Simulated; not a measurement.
FeSb:

```
Sb Fe
1.0
     4.06000    0.00000    0.00000
    -2.03000    3.51606    0.00000
     0.00000    0.00000    5.13000
Sb Fe
2 2
Direct
  0.66667 0.33333 0.75000
  0.33333 0.66667 0.25000
  0.00000 0.00000 0.50000
  0.00000 0.00000 0.00000
```

```yaml
Program: an electronic-structure code
Task: relaxation of cell and atoms
Functional: RPBE
Potentials_or_basis: built-in PAW
Cutoff: "420 eV (not typed: the program's choice for these potentials)"
k_mesh: 8 × 8 × 5
Occupations: fermi-dirac, width 0.05 eV
Spin: collinear spin, ferromagnetic start
Starting_moments: "[0.0, 0.0, 3.0, 3.0] μB"
```

At the start: volume 18.31 Å³/atom.

Problem. Where does the relaxation end?

Solution. It ends after 5 steps and the volume is 18.19 Å³/atom (-0.7 %); space group P6_3/mmc (No. 194, to 0.05 Å); moment 3.08 μB per cell.

Step by step:
| step | energy change (eV) | largest force (eV/Å) | volume (Å³) |
| --- | --- | --- | --- |
| 1 | 0.0000 | 0.0000 | 73.23 |
| 2 | -0.0098 | 0.0000 | 72.70 |
| 3 | -0.0104 | 0.0000 | 72.70 |
| 4 | -0.0104 | 0.0000 | 72.75 |
| 5 | -0.0101 | 0.0000 | 72.75 |

Final structure:
```
Sb Fe
1.0
     4.08221    0.00000    0.00000
    -2.04110    3.53530    0.00000
     0.00000    0.00000    5.04101
Sb Fe
2 2
Cartesian
  2.0411 1.1784 3.7808
  0.0000 2.3569 1.2603
  0.0000 0.0000 2.5205
  0.0000 0.0000 0.0000
```

Caveat: the plane-wave basis is chosen anew once the cell has moved, so the energies of steps on either side of that aren't comparable; only a ferromagnetic start was run, and an antiferromagnetic order may lie lower in energy; the PAW data sets come from PBE, with cores solved anew for the run's functional, which leaves a small shift of forces and pressure.

Cost: the RPBE cell relaxation behind this (4 atoms in its input) took 20 s of wall time on 2 threads of Intel Xeon Platinum 8488C (Sapphire Rapids), with a peak memory of 0.53 GiB. The command was `dft run input.yaml --threads 2 --pin off --max-ram 5632MiB --backend cpu --events-out ev --progress --plain --runs-dir out`. The host was shared with other jobs. The program was a development build.
